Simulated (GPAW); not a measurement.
Input of a GPAW 26.7.0 run:

Contents of run.py:

```python
from ase import Atoms
from ase.dft.bandgap import bandgap
from ase.io import write
from ase.units import GPa
from gpaw import GPAW, PW, setup_paths

setup_paths.insert(0, '.')

atoms = Atoms(['W', 'W', 'Se', 'Se', 'S', 'S'],
              cell=[[3.2481130316, 0.0, 0.0],
                    [-1.6240565158, 2.8129483997, 0.0],
                    [0.0, 0.0, 13.4587627587]],
              scaled_positions=[[0.6666666667, 0.3333333333, 0.74315336],
                                [0.3333333333, 0.6666666667, 0.25684664],
                                [0.6666666667, 0.3333333333, 0.13072411],
                                [0.3333333333, 0.6666666667, 0.86927589],
                                [0.3333333333, 0.6666666667, 0.62976207],
                                [0.6666666667, 0.3333333333, 0.37023793]],
              pbc=True)

calc = GPAW(mode=PW(600),
            xc='PBEsol',
            kpts={'size': (7, 7, 2), 'gamma': True},
            occupations={'name': 'fermi-dirac', 'width': 0.05},
            setups={'W': ':d,4.0'},
            nbands=46,
            convergence={'density': 1e-05, 'energy': 1e-05},
            maxiter=150,
            txt='gpaw.txt')
atoms.calc = calc
energy = atoms.get_potential_energy()
forces = atoms.get_forces()
stress = atoms.get_stress()
calc.write('gs.gpw')
write('result.traj', atoms)
print(f'Energy: {energy:.6f} eV')
print('Forces (eV/A):')
print(forces.round(4))
print('Stress (GPa):', (stress / GPa).round(3))
print('Fermi level:', round(calc.get_fermi_level(), 4), 'eV')
print(f'Gap: {bandgap(calc)[0]:.4f} eV, direct: {bandgap(calc, direct=True)[0]:.4f} eV')

path = atoms.cell.bandpath('GMKGALHA,LM,KH', npoints=100, eps=1e-4)
bs_calc = calc.fixed_density(kpts=path, symmetry='off', nbands=71,
                             convergence={'bands': 'CBM+6.0', 'eigenstates': 1e-6}, txt='bands.txt')
bs = bs_calc.band_structure()
bs.write('bs.json')
print(f'Gap on the path: {bandgap(bs_calc)[0]:.4f} eV')
```

Potentials or basis: PAW data sets generated in the run's folder for this functional, pw.

Command:

```sh
$ gpaw-setup -f PBEsol S Se W
$ OMP_NUM_THREADS=1 python run.py
```

Q: Predict the pressure.

A: -1.3 GPa.

Q: What does it give for the band gap along the path?

A: 1.14 eV, indirect (least direct gap 1.41 eV).

Q: Predict the largest force.

A: 0.096 eV/Å.

Q: Estimate the band gap on the k mesh.

A: 1.28 eV, indirect (least direct gap 2.01 eV).

Forces on the atoms (eV/Å):
```
W    0.000  0.000 -0.005
W    0.000  0.000  0.005
Se   0.000  0.000 -0.096
Se   0.000  0.000  0.096
S    0.000  0.000 -0.084
S    0.000  0.000  0.084
```

Caveat: spin-orbit coupling is left out, which moves the levels of the heavy elements; the mesh misses the band edges, which the band path finds closer together; this functional lacks dispersion, which binds the layers, so the pressure and a relaxed spacing across them are unreliable.

The PBEsol+U band structure behind this (6 atoms in its input) took 5.2 min on one thread of Intel Xeon Platinum 8259CL (Skylake/Cascade Lake). The host was shared, so the time is rough.
